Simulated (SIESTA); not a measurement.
Runs of SIESTA 5.4.2 on As. It takes space group Pm-3m (No. 221, cubic). The conventional cell has a = 2.704 Å, b = 2.704 Å, c = 2.704 Å, α = 90.00°, β = 90.00°, γ = 90.00°. As (site symmetry m-3m) is surrounded by 6 As at 2.70 Å. This isn't the form of As at room conditions, which is rhombohedral.

```csv
task,level,potentials or basis,cell,k mesh,optimiser,force tolerance,gap on the mesh (eV),pressure (GPa),relaxed volume (Å³/atom)
relaxation of cell and atoms,BLYP,"PseudoDojo 0.4 standard (PBE files), DZP (energy shift 0.003 Ry; two zetas on semicore shells)",relaxed,7 × 7 × 7,Broyden,0.01 eV/Å,none,0.0,22.86
single point,PBEsol,"PseudoDojo 0.4 standard (PBEsol files), DZP (energy shift 0.003 Ry; two zetas on semicore shells)",as given,10 × 10 × 10,-,-,none,(a),-
relaxation of cell and atoms,LDA,"PseudoDojo 0.4 standard (LDA files), DZP (energy shift 0.003 Ry; two zetas on semicore shells)",relaxed,7 × 7 × 7,Broyden,0.01 eV/Å,none,0.0,-
relaxation of cell and atoms,WC,"PseudoDojo 0.4 standard (PBEsol files), DZP (energy shift 0.003 Ry; two zetas on semicore shells)",relaxed,7 × 7 × 7,Broyden,0.01 eV/Å,none,0.1,20.27
```

Alike in all rows: no spin polarisation; smearing fermi-dirac 0.05 eV; grid cutoff 500 Ry; energy shift 0.003 Ry.

Task: Fill in the values left out.

Result: (a) 1.3.

Caveats: the basis of atomic orbitals isn't converged, which shifts pressures, moduli and gaps; the potentials were made for another functional, which shifts forces and pressure (some runs); the volume moved by over 15 % (some runs); the relaxation stopped at its first step, so nothing moved (some runs).

A k mesh can miss the band edges, and the runs leave out spin-orbit coupling on As.

A gap of «none» marks a metal or a gap under the smearing width.

Wall times: PBEsol single point, 13 s; LDA cell relaxation, 17 s; WC cell relaxation, 48 s; BLYP cell relaxation, 66 s. They ran on one thread of AMD EPYC 7R43 (Zen 3) or Intel Xeon 6975P-C (Granite Rapids). Launch command of the longest: `siesta < As.fdf > As.out 2>&1`. Each time covers all that its run computed. The hosts were shared with other jobs.
